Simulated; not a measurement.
# Convergence test, InGaAs₂

Method: DFT PBEsol, scalar-relativistic, plane waves, PAW.

```
In Ga As
1.0
     2.11442    1.22076    6.90051
    -2.11442    1.22076    6.90051
     0.00000   -2.44152    6.90051
In Ga As
1 1 2
Direct
  0.62486 0.62486 0.62486
  0.12479 0.12479 0.12479
  0.00475 0.00475 0.00475
  0.49560 0.49560 0.49560
```

* plane-wave cutoff: 420 eV
* Γ-centred k-mesh: 12×12×12
* spin treatment: unpolarised

The atoms are held and the occupation rule is swept. Energies are extrapolated to zero smearing and count from the reference run, 12×12×12 Γ-centred mesh, Gaussian smearing 0.1 eV. The cell isn't necessarily relaxed at this level. Pressure is positive in compression.

| rule, width (eV) | ΔE (meV/atom) | ΔF, free energy (meV/atom) | P (GPa) | largest change of a force component (eV/Å) |
| --- | --- | --- | --- | --- |
| Gaussian 0.1 | ? | ? | ? | ? |
| Gaussian 0.2 | 0.00 | -0.11 | -2.67 | 0.002 |
| Gaussian 0.3 | 0.10 | -0.32 | -2.66 | 0.007 |
| Fermi–Dirac 0.01 | 0.00 | 0.03 | -2.68 | 0.002 |
| Fermi–Dirac 0.02 | 0.00 | 0.03 | -2.68 | 0.001 |
| Fermi–Dirac 0.2 | 1.63 | -2.29 | -2.60 | 0.030 |
| Methfessel–Paxton 0.2 | ? | ? | ? | ? |
| Methfessel–Paxton 0.3 | ? | ? | ? | ? |
| Methfessel–Paxton 0.5 | 0.29 | 1.65 | -2.71 | 0.007 |
| cold 0.02 | 0.00 | 0.04 | -2.68 | 0.002 |
| cold 0.05 | 0.00 | 0.05 | -2.68 | 0.001 |
| cold 0.5 | ? | ? | ? | ? |
| tetrahedron | 0.00 | 0.04 | -2.68 | 0.001 |

(1) Fill in the withheld rows.

## Answers

(1) The withheld rows:

| rule, width (eV) | ΔE (meV/atom) | ΔF, free energy (meV/atom) | P (GPa) | largest change of a force component (eV/Å) |
| --- | --- | --- | --- | --- |
| Gaussian 0.1 | 0.00 | 0.00 | -2.68 | 0.000 |
| Methfessel–Paxton 0.2 | 0.03 | 0.13 | -2.68 | 0.002 |
| Methfessel–Paxton 0.3 | 0.07 | 0.35 | -2.69 | 0.004 |
| cold 0.5 | -0.52 | 6.72 | -2.80 | 0.026 |

Run times: 13 timed runs behind this (PBEsol single point; inputs of 4 atoms) took 40 to 88 s of wall time each (median 66 s), on one thread of Arm Neoverse V2 or virtual AMD Turin (Zen 5). Launch command: `dft run input.yaml --threads 1 --pin off --max-ram 2560MiB --backend cpu --events-out ev --progress --plain --runs-dir out`. The hosts were shared, and the program was a development build.
